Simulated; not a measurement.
Structure: a 4-atom cell of CsICl2 (R-3m) from a materials database, at its r2SCAN minimum. It is trigonal, R-3m (No. 166); conventional cell a = 6.352 Å, c = 12.458 Å, 36.28 Å³ an atom. Cs has 8 Cl at 3.67–3.70 Å; I has 2 Cl at 2.56 Å; Cl has 1 I at 2.56 Å and 4 Cs at 3.67–3.70 Å.

```
CELL_PARAMETERS angstrom
3.17595 1.83363 4.15278
-3.17595 1.83363 4.15278
0.00000 -3.66727 4.15278
ATOMIC_POSITIONS crystal
Cs 0.00000 0.00000 0.00000
I 0.50000 0.50000 0.50000
Cl 0.70549 0.70549 0.70549
Cl 0.29451 0.29451 0.29451
```

The questions ask for values computed with a plane-wave code on this geometry. (Simulation; no magnetic order is allowed.)

Given (6×6×6 mesh): LDA gives an indirect gap of 2.05 eV, from F to Γ–T (0.43 of the way from Γ); the least direct gap is 2.38 eV at k = (1/3, -1/2, -1/2).

(1) How does the gap change from LDA to HSE06 (4×4×4)?

(2) How does the gap change from LDA to PBE0 (4×4×4)?

(3) Order these levels by the gap that they give, smallest first.
A. r2SCAN
B. DDH-PBE0
C. LDA
D. HSE06
E. PBE
F. PBE0

(4) What does G0W0@PBE with 433 empty bands, a screening cutoff of 120 eV and a 4×4×4 mesh give?

(5) How strongly does the crystal screen a field with clamped ions (r2SCAN)?

(6) How do the levels compare, in gap and in cost?

Results:

(1) HSE06 gives an indirect gap of 3.34 eV, from F to Γ–T (0.43 of the way from Γ); the least direct gap is 3.65 eV at k = (1/4, -1/2, -1/2). The gap differs by +1.29 eV from LDA's.

(2) PBE0 gives an indirect gap of 4.08 eV, from F to Γ–T (0.43 of the way from Γ); the least direct gap is 4.39 eV at k = (1/4, -1/2, -1/2). The gap differs by +2.03 eV from LDA's.

(3) C (2.05 eV), E (2.21 eV), A (2.54 eV), D (3.34 eV), F (4.08 eV), B (4.46 eV).

(4) 4.60 eV (the shift on the mesh added to PBE's least gap). G0W0 moves the gap on the mesh from 2.23 eV (PBE) to 4.62 eV (F to Γ–T (0.50 of the way from Γ)). Renormalisation factors Z lie between 0.77 and 0.84. G0W0 values are finite-basis, finite-mesh values.

(5) The electronic dielectric tensor ε∞ is 2.64 along x and y, 4.32 along z. Born charges, averaged over directions: Cs +1.41, I +1.16, Cl -1.28 e.

(6) Set against the finite-basis gap of 4.60 eV from G0W0@PBE (433 empty bands, 120 eV, 4×4×4), the closest functional is DDH-PBE0, which differs by -0.14 eV, at about 24 times r2SCAN's cost; G0W0 itself took about 30 times r2SCAN's cost. The others: PBE0 -0.52, HSE06 -1.26, r2SCAN -2.06, PBE -2.39, LDA -2.55 eV. The yardstick's own error is a tenth of an eV or more. r2SCAN covers 29 % of the step from PBE to HSE06, while HSE06 needs about 17 times r2SCAN's cost (on a coarser mesh). All these functionals give a gap of the same kind, indirect.

Where an edge lies off the special points, it is a point of the mesh or the k point where a search put PBE's edge or least direct gap, reused for the other functionals, whose own edges may lie a little apart; PBE's own value is read along its path and can be a few hundredths of an eV high.

Coordinates of k points refer to the reciprocal vectors of the primitive cell of the runs.

The meshes of the hybrids are coarse, so their gaps aren't converged to the digits shown.

Timing: 12 timed runs behind this (inputs of 4 atoms) needed 2.4 s to 3.8 min of wall time each (median 22 s), on 2 threads of Intel Xeon 6975P-C (Granite Rapids). For example: LDA single point, 2.4 s; PBE band structure, 4.8 s; r2SCAN single point, 7.1 s; r2SCAN relaxation, 16 s; PBE0 single point, 1.9 min; HSE06 single point, 2 min. Launch command: `dft run input.yaml --threads 2 --pin off --max-ram 2211MiB --backend cpu --events-out ev --progress --plain --runs-dir out`. The times give a sense of scale, and aren't a controlled comparison. The hosts were shared, so the times are rough. The program was a development build.
